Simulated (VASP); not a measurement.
# AlCu3 (Fm-3m) in VASP: notebook

The runs below take AlCu3 through single point, with PBE.

All numbers are computed with VASP 6.6.1; they aren't measurements. Logs are shortened: lines on timing, memory, paths and dates and some standing lists are left out, and cuts for length are marked.

## Step 1: The structure

The structure is cubic, space group Fm-3m (No. 225). The conventional cell has a = 5.776 Å, b = 5.776 Å, c = 5.776 Å, α = 90.00°, β = 90.00°, γ = 90.00°. Cu (site symmetry -43m) has 4 Al at 2.50 Å and 4 Cu at 2.50 Å as nearest neighbours. Around Cu (site symmetry m-3m) lie 8 Cu at 2.50 Å. Al (site symmetry m-3m) has 8 Cu at 2.50 Å as nearest neighbours.

The cell comes from a database or a generator and needn't be the stable form of this composition.

## Step 2: Single point, PBE

INCAR reads:

```
  PREC = Accurate
  ENCUT = 450
  EDIFF = 1E-6
  ISMEAR = 0
  SIGMA = 0.1
  LREAL = F
  LASPH = T
  NELM = 100
  ALGO = Normal
  ISIF = 2
  LWAVE = F
  LCHARG = F
  GGA = PE
  NBANDS = 26
  ADDGRID = T
```

KPOINTS reads:

```
Automatic mesh
0
Gamma
  4 4 4
```

POSCAR reads:

```
AlCu3
1.0
    0.0000000000      2.8880109880      2.8880109880
    2.8880109880      0.0000000000      2.8880109880
    2.8880109880      2.8880109880      0.0000000000
Cu Al
3 1
Direct
    0.7500000000      0.7500000000      0.7500000000
    0.2500000000      0.2500000000      0.2500000000
    0.5000000000      0.5000000000      0.5000000000
    0.0000000000      0.0000000000      0.0000000000
```

Potentials or basis: VASP PAW PBE potentials, release 64 (Cu, Al).

Command:

```sh
$ cat potpaw_PBE.64/Cu/POTCAR potpaw_PBE.64/Al/POTCAR > POTCAR
$ mpirun -np 1 vasp_std > vasp.out
```

OUTCAR:

```text
PREC = Accurate
   ENCUT = 450
   EDIFF = 1E-6
   ISMEAR = 0
   LREAL = F
   LASPH = T
   NELM = 100
   ISIF = 2
   GGA = PE

 Found      8 irreducible k-points:

 Following reciprocal coordinates:
            Coordinates               Weight
  0.000000  0.000000  0.000000      1.000000
  0.250000  0.000000  0.000000      8.000000
  0.500000  0.000000  0.000000      4.000000
  0.250000  0.250000  0.000000      6.000000
  0.500000  0.250000  0.000000     24.000000
 -0.250000  0.250000  0.000000     12.000000
   k-points           NKPTS =      8   k-points in BZ     NKDIM =      8   number of bands    NBANDS=     26
   number of dos      NEDOS =    301   number of ions     NIONS =      4
   total plane-waves  NPLWV =  21952
   dimension x,y,z NGX =    28 NGY =   28 NGZ =   28
   dimension x,y,z NGXF=    56 NGYF=   56 NGZF=   56
   ions per type =               3   1
   NGX,Y,Z   is equivalent  to a cutoff of  11.40, 11.40, 11.40 a.u.
   NGXF,Y,Z  is equivalent  to a cutoff of  22.79, 22.79, 22.79 a.u.
 SYSTEM =  unknown system
   PREC   = accura    normal or accurate (medium, high low for compatibility)
   ISTART =      0    job   : 0-new  1-cont  2-samecut
   ICHARG =      2    charge: 1-file 2-atom 10-const
   ISPIN  =      1    spin polarized calculation?
   LNONCOLLINEAR =      F non collinear calculations
   LSORBIT =      F    spin-orbit coupling
   LASPH  =      T    aspherical Exc in radial PAW
   ENCUT  =  450.0 eV  33.07 Ry    5.75 a.u.   7.06  7.06  7.06*2*pi/ulx,y,z
   NELM   =    100;   NELMIN=  2; NELMDL= -5     # of ELM steps
   EDIFF  = 0.1E-05   stopping-criterion for ELM
   LREAL  =      F    real-space projection
   EDIFFG = 0.1E-04   stopping-criterion for IOM
   NSW    =      0    number of steps for IOM
   IBRION =     -1    ionic relax: 0-MD 1-quasi-New 2-CG
   NFREE  =      0    steps in history (QN), initial steepest desc. (CG)
   ISIF   =      2    stress and relaxation
   ISYM   =      2    0-nonsym 1-usesym 2-fastsym
   POTIM  = 0.5000    time-step for ionic-motion
   TEBEG  =    0.0;   TEEND  =   0.0 temperature during run
   PSTRESS=    0.0 pullay stress
   NELECT =      36.0000    total number of electrons
   NUPDOWN=      -1.0000    fix difference up-down
   EMIN   =  10.00;   EMAX   =-10.00  energy-range for DOS
   EFERMI =   0.00;   METHOD = LEGACY
   ISMEAR =     0;   SIGMA  =   0.10  broadening in eV -4-tet -1-fermi 0-gaus
   EFERMI_NEDOS =   21; number of points for ismear=-14 and -15
   IALGO  =     38    algorithm
   IMIX   =      4    mixing-type and parameters
     AMIX     =   0.40;   BMIX     =  1.00
     AMIX_MAG =   1.60;   BMIX_MAG =  1.00
  volume/ion in A,a.u.               =      12.04        81.28
  Fermi-wavevector in a.u.,A,eV,Ry     =   1.485594  2.807366 30.027919  2.206990
  Thomas-Fermi vector in A             =   2.598986
   LORBIT       =      0    0 simple, 1 ext, 2 COOP (PROOUT), +10 PAW based schemes
   GGA     = PE    functional components
   LHFCALC =     F    Hartree Fock is set to
   AEXX    =    0.0000 exact exchange contribution
   IVDW    =     0    specifies the selected vdW correction
   LEPSILON=     F    determine dielectric tensor
   LRPA    =     F    only Hartree local field effects (RPA)
 non-spin polarized calculation
 Gauss-broadening in eV      SIGMA  =   0.10
  energy-cutoff  :      450.00
  volume of cell :       48.18
 maximum number of plane-waves:      1056
   NGX = 15   NGY = 15   NGZ = 15

 number of electron      35.9999998 magnetization

 Free energy of the ion-electron system (eV)
  ---------------------------------------------------
  ext. energy  EPLUGINS =         0.00000000
  ---------------------------------------------------
  free energy    TOTEN  =       -15.53529125 eV

  energy without entropy =      -15.51708879  energy(sigma->0) =      -15.52619002

 E-fermi :   8.4952     XC(G=0): -12.3244

 val. band max:        8.4564100526   @ k =   0.5000   0.2500   0.0000
 cond. band min:       9.0158347503   @ k =   0.2500   0.2500   0.0000
 fundamental gap:      0.5594246977
 Fermi energy:         8.4951967661

 k-point     1 :       0.0000    0.0000    0.0000
  band No.  band energies     occupation
      1      -1.9207      2.00000
      2       3.9858      2.00000
      3       3.9858      2.00000
      4       4.0710      2.00000
      5       4.0710      2.00000
      6       4.0710      2.00000
[... 18 lines left out ...]
     25      15.5524      0.00000
     26      15.5524      0.00000

 k-point     2 :       0.2500    0.0000    0.0000
  band No.  band energies     occupation
      1      -1.0664      2.00000
      2       3.6648      2.00000
      3       3.9753      2.00000
      4       3.9753      2.00000
      5       4.4106      2.00000
      6       4.4106      2.00000
[... 18 lines left out ...]
     25      15.8725      0.00000
     26      16.8071      0.00000

 k-point     3 :       0.5000    0.0000    0.0000
  band No.  band energies     occupation
      1       1.0628      2.00000
      2       1.5335      2.00000
      3       4.1164      2.00000
      4       4.1164      2.00000
      5       4.5706      2.00000
      6       4.6157      2.00000
[... 18 lines left out ...]
     25      19.1112      0.00000
     26      21.1004      0.00000

 k-point     4 :       0.2500    0.2500    0.0000
  band No.  band energies     occupation
      1      -0.7880      2.00000
      2       3.3413      2.00000
      3       4.2510      2.00000
      4       4.2919      2.00000
      5       4.3491      2.00000
      6       4.3714      2.00000
[... 18 lines left out ...]
     25      18.8598      0.00000
     26      18.8599      0.00000

 k-point     5 :       0.5000    0.2500    0.0000
  band No.  band energies     occupation
      1       0.9985      2.00000
      2       2.6036      2.00000
      3       3.6174      2.00000
      4       4.1219      2.00000
      5       4.4591      2.00000
      6       4.5719      2.00000
[... 18 lines left out ...]
     25      19.3197      0.00000
     26      20.6845      0.00000

 k-point     6 :      -0.2500    0.2500    0.0000
  band No.  band energies     occupation
      1       0.2685      2.00000
      2       3.1712      2.00000
      3       3.7450      2.00000
      4       4.1033      2.00000
      5       4.2141      2.00000
      6       4.6311      2.00000
[... 18 lines left out ...]
     25      18.4674      0.00000
     26      19.2763      0.00000

 [... further k-points ...]
[... 5 lines left out ...]
  --------------------------------------------------------------------------------------
  -------------------------------------------------------------------------------------
  Total        1.8667364      1.8667364      1.8667364     -0.0000000      0.0000000      0.0000000
  in kB       62.0821949     62.0821949     62.0821949     -0.0000000      0.0000000      0.0000000
  external PRESSURE =      62.0821949 kB  Pullay stress =       0.0000000 kB

 VOLUME and BASIS-vectors are now :
 -----------------------------------------------------------------------------
  energy-cutoff  :      450.00
  volume of cell :       48.18
      direct lattice vectors                 reciprocal lattice vectors
     0.000000000  2.888010988  2.888010988    -0.173129535  0.173129535  0.173129535
     2.888010988  0.000000000  2.888010988     0.173129535 -0.173129535  0.173129535
     2.888010988  2.888010988  0.000000000     0.173129535  0.173129535 -0.173129535

 POSITION                                       TOTAL-FORCE (eV/Angst)
 -----------------------------------------------------------------------------------
      4.33202      4.33202      4.33202         0.000000      0.000000      0.000000
      1.44401      1.44401      1.44401        -0.000000     -0.000000     -0.000000
      2.88801      2.88801      2.88801        -0.000000     -0.000000      0.000000
      0.00000      0.00000      0.00000        -0.000000     -0.000000      0.000000
 -----------------------------------------------------------------------------------
    total drift:                                0.000000      0.000000      0.000000

  FREE ENERGIE OF THE ION-ELECTRON SYSTEM (eV)
  ---------------------------------------------------
  free  energy   TOTEN  =       -15.5352912456 eV

  energy  without entropy=      -15.5170887854  energy(sigma->0) =      -15.52619002
```

Run time: 16 s. Hardware: 1 thread of Intel Xeon Platinum 8259CL at 2.50GHz (Skylake/Cascade Lake), shared host; peak memory 0.21 GiB.

The run converged, but some of its settings lie outside the range that counts as converged, so its numbers aren't taken as properties of the crystal.

Results:

```
Free energy            : -15.5353 eV
Pressure               : 6.2 GPa
Band gap on the k mesh : none (metal or under the smearing width)
```

Caveat: the k mesh is coarse (spacing up to 0.47 Å⁻¹), so the values aren't converged.

## Step 3: Single point, PBE

INCAR is that of step 2.

KPOINTS is that of step 2.

POSCAR reads:

```
AlCu3
1.0
    0.0000000000      2.8880109880      2.8880109880
    2.8880109880      0.0000000000      2.8880109880
    2.8880109880      2.8880109880      0.0000000000
Cu Al
3 1
Direct
    0.7356810000      0.7300070000      0.7614400000
    0.2731870000      0.2520390000      0.2306780000
    0.5098200000      0.5036970000      0.4975940000
   -0.0032560000      0.0106290000     -0.0174080000
```

Potentials or basis: VASP PAW PBE potentials, release 64 (Cu, Al).

Command:

```sh
$ cat potpaw_PBE.64/Cu/POTCAR potpaw_PBE.64/Al/POTCAR > POTCAR
$ mpirun -np 1 vasp_std > vasp.out
```

OUTCAR:

```text
PREC = Accurate
   ENCUT = 450
   EDIFF = 1E-6
   ISMEAR = 0
   LREAL = F
   LASPH = T
   NELM = 100
   ISIF = 2
   GGA = PE

 Found     36 irreducible k-points:

 Following reciprocal coordinates:
            Coordinates               Weight
  0.000000  0.000000  0.000000      1.000000
  0.250000  0.000000  0.000000      2.000000
  0.000000  0.250000  0.000000      2.000000
  0.000000  0.000000  0.250000      2.000000
  0.250000  0.250000  0.250000      2.000000
  0.500000  0.000000  0.000000      1.000000
   k-points           NKPTS =     36   k-points in BZ     NKDIM =     36   number of bands    NBANDS=     26
   number of dos      NEDOS =    301   number of ions     NIONS =      4
   total plane-waves  NPLWV =  21952
   dimension x,y,z NGX =    28 NGY =   28 NGZ =   28
   dimension x,y,z NGXF=    56 NGYF=   56 NGZF=   56
   ions per type =               3   1
   NGX,Y,Z   is equivalent  to a cutoff of  11.40, 11.40, 11.40 a.u.
   NGXF,Y,Z  is equivalent  to a cutoff of  22.79, 22.79, 22.79 a.u.
 SYSTEM =  unknown system
   PREC   = accura    normal or accurate (medium, high low for compatibility)
   ISTART =      0    job   : 0-new  1-cont  2-samecut
   ICHARG =      2    charge: 1-file 2-atom 10-const
   ISPIN  =      1    spin polarized calculation?
   LNONCOLLINEAR =      F non collinear calculations
[... 49 lines left out ...]
  free energy    TOTEN  =       -15.44902208 eV

  energy without entropy =      -15.43295118  energy(sigma->0) =      -15.44098663

 E-fermi :   8.5233     XC(G=0): -12.3193

 val. band max:        8.5218488973   @ k =   0.2500  -0.2500  -0.2500
 cond. band min:       8.5239572854   @ k =  -0.2500   0.2500  -0.2500
 fundamental gap:      0.0021083881
 Fermi energy:         8.5232599842

 k-point     1 :       0.0000    0.0000    0.0000
  band No.  band energies     occupation
      1      -1.9254      2.00000
      2       3.9166      2.00000
      3       3.9644      2.00000
      4       4.0390      2.00000
      5       4.0684      2.00000
      6       4.1041      2.00000
[... 163 lines left out ...]
     25      19.4243      0.00000
     26      20.6205      0.00000

 [... further k-points ...]
[... 5 lines left out ...]
  --------------------------------------------------------------------------------------
  -------------------------------------------------------------------------------------
  Total        2.2258240      2.2122283      2.0747107      0.0604174     -0.0220334      0.0517181
  in kB       74.0243975     73.5722441     68.9988101      2.0093065     -0.7327651      1.7199938
  external PRESSURE =      72.1984839 kB  Pullay stress =       0.0000000 kB

 VOLUME and BASIS-vectors are now :
 -----------------------------------------------------------------------------
  energy-cutoff  :      450.00
  volume of cell :       48.18
      direct lattice vectors                 reciprocal lattice vectors
     0.000000000  2.888010988  2.888010988    -0.173129535  0.173129535  0.173129535
     2.888010988  0.000000000  2.888010988     0.173129535 -0.173129535  0.173129535
     2.888010988  2.888010988  0.000000000     0.173129535  0.173129535 -0.173129535

 POSITION                                       TOTAL-FORCE (eV/Angst)
 -----------------------------------------------------------------------------------
      4.30732      4.32370      4.23292         0.244788     -0.052637      0.844028
      1.39409      1.45517      1.51686         0.309369     -0.201922     -0.310999
      2.89174      2.90942      2.92705        -0.329734     -0.255910     -0.327758
      2.86843      5.71634      2.90930        -0.224422      0.510469     -0.205272
 -----------------------------------------------------------------------------------
    total drift:                                0.000020      0.000052     -0.000051

  FREE ENERGIE OF THE ION-ELECTRON SYSTEM (eV)
  ---------------------------------------------------
  free  energy   TOTEN  =       -15.4490220798 eV

  energy  without entropy=      -15.4329511766  energy(sigma->0) =      -15.44098663
```

stdout:

```text
POSCAR found type information on POSCAR CuAl
 POSCAR found :  2 types and       4 ions
 scaLAPACK will be used
 LDA part: xc-table for (Slater+PW92), standard interpolation
 POSCAR, INCAR and KPOINTS ok, starting setup
 FFT: planning ... GRIDC
 FFT: planning ... GRID_SOFT
 FFT: planning ... GRID
 WAVECAR not read
 entering main loop
```

Wall time 38 s (1 thread of Intel Xeon Platinum 8259CL at 2.50GHz (Skylake/Cascade Lake), shared host); peak memory 0.23 GiB.

These settings aren't checked as converged: the numbers below hold their error.

What came out:

```yaml
Free_energy: -15.4490 eV
Pressure: 7.2 GPa
Largest_force: 0.880 eV/Å
Band_gap_on_the_k_mesh: none (metal or under the smearing width)
```

Caveat: the k mesh is coarse (spacing up to 0.47 Å⁻¹), so the values aren't converged.

## Step 4: For comparison

An earlier run on the cell as given: functional PBEsol; potentials or basis VASP PAW PBE potentials, release 64 (Cu, Al); cutoff 520 eV; k mesh 8 × 8 × 8; occupations fermi-dirac, width 0.05 eV; no spin polarisation.

* Pressure: 0.0 GPa
* Band gap on the k mesh: none (metal or under the smearing width)
